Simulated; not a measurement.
# SO₂: input and output

input.yaml

```yaml
crystal:
  lattice:
    - [-6.100177, 0.0, 0.0]
    - [0.0, -2.984765, 3.085263]
    - [0.0, 2.984765, 3.085263]
  atoms:
    - { symbol: S, position: [0.0, 0.0, 0.0] }
    - { symbol: S, position: [0.5, 0.5, 0.5] }
    - { symbol: O, position: [0.86, 0.968, 0.268] }
    - { symbol: O, position: [0.14, 0.268, 0.968] }
    - { symbol: O, position: [0.64, 0.468, 0.768] }
    - { symbol: O, position: [0.36, 0.768, 0.468] }
  symmetry: { tolerance: 0.0003 }
kpoints:
  mp_grid: { grid: [4, 6, 6], shift: [0, 0, 0] }
  band_path:
    path:
      - [0.0, 0.0, 0.0]
      - [0.0, 0.5, 0.5]
      - [0.0, 0.48397848, 0.51602152]
      - [0.0, -0.48397848, 0.48397848]
      - [0.0, 0.0, 0.0]
      - [-0.5, 0.0, 0.0]
      - [-0.5, -0.48397848, 0.48397848]
      - [-0.5, 0.48397848, 0.51602152]
      - [-0.5, 0.5, 0.5]
      - [0.0, 0.5, 0.5]
      - [0.0, 0.0, 0.0]
    npoints: 7
magnetization:
  spin_polarized: false
scf:
  occupations: { method: methfessel_paxton, width: 0.0679 }
  lower_state_search: "off"
  max_iter: 200
hamiltonian:
  pseudopotentials: { kind: paw }
  xc: r2scan
basis:
  ecutwfc: 500
  fft_grid_basis: typed
output:
  forces: true
  stress: true
  eigenvalues: true
  bader: true
  populations: true
  elf: true
  write_potential: true
  volumetric_format: npy
  dos:
    e_range: [-12, 8]
    de: 0.05
    projected: { site_lists: { O: [O], S: [S] } }
  write_density: true
checkpoint:
  read: saved_state
```

Launched with:

```sh
dft run input.yaml --threads 1 --pin off --max-ram 2560MiB --backend cpu --events-out ev --progress --plain --runs-dir out
```

The saved state is an earlier solution for the same cell, perhaps on another mesh. 

Output (shortened):

```
SCF iter   1: F=—  Δρ=9.97e-4  dr2=1.63e-4  dr2_τ=3.14e-4
SCF iter   2: F=—  S|Δr|=    0.00e0  Δρ=5.16e-4  dr2=3.69e-5  dr2_τ=1.02e-4
SCF iter   3: F=—  S|Δr|=    0.00e0  Δρ=5.77e-5  dr2=2.83e-6  dr2_τ=8.86e-7
SCF iter   4: F=—  S|Δr|=    0.00e0  Δρ=2.85e-5  dr2=8.11e-7  dr2_τ=1.24e-7
SCF iter   5: F=—  S|Δr|=    0.00e0  Δρ=1.43e-5  dr2=1.25e-7  dr2_τ=5.27e-8
SCF iter   6: F=-4081.7754 eV  S|Δr|=    0.00e0  Δρ=2.26e-6  dr2=4.23e-9  dr2_τ=1.46e-9
Free energy (F): -4081.7754 eV
Harris-Foulkes:  -4081.7754 eV  (|F-HF|=1.36e-8)
Internal energy: -4081.7754 eV  (E = F + TS)
E sigma→0 (E₀):  -4081.7754 eV
Fermi energy:    1.0920 eV
--- Per-component energies (eV) ---
  E_band       = -299.0746
  E_kinetic    = 919.1304
  E_local      = -2485.3280  (includes V_loc(G=0)·N_el)
  E_nonlocal   = 247.8405
  E_hartree    = 873.4893
  E_xc         = -470.7645
  E_vxc        = -608.4119  (∫ρ·V_xc dr)
  E_paw        = -1859.5092  (= ΣΔE_a)
  E_vpaw       = -159.1397  (= ΣTr[D̂ρ^β])
  E_aug_tail   = 0.0040  (compensation charges beyond the density's cutoff)
  E_vtau       = 39.8527  (kinetic-family band-sum trace: ∫τ·v_τ [+ j·A + Jᵃ·Aᵃ] dr)
  E_ewald      = -1306.2907
  E_core_change = -0.3473  (= ΣΔE_core)
  E_smearing   = 0.0000  (= −TS)
--- Forces (eV/Å), atoms counted from 1 ---
  atom   1  S      0.0000     0.0000    -0.8025
  atom   2  S      0.0000     0.0000    -0.8025
  atom   3  O      0.1134     0.1202     0.4012
  atom   4  O     -0.1134    -0.1202     0.4012
  atom   5  O     -0.1134     0.1202     0.4012
  atom   6  O      0.1134    -0.1202     0.4012
--- Stress (GPa, compression-positive) ---
        0.3948       0.0000       0.0000
        0.0000       0.5368       0.0000
        0.0000       0.0000       1.7248
  P = ⅓ Tr σ = 0.8855 GPa (8.855 kbar)
```

Origin: a database entry at a rescaled volume.

Time and hardware: the run behind this (6 atoms in its input) needed 2.2 min of wall time on one thread (processor not recorded). The program was a development build.
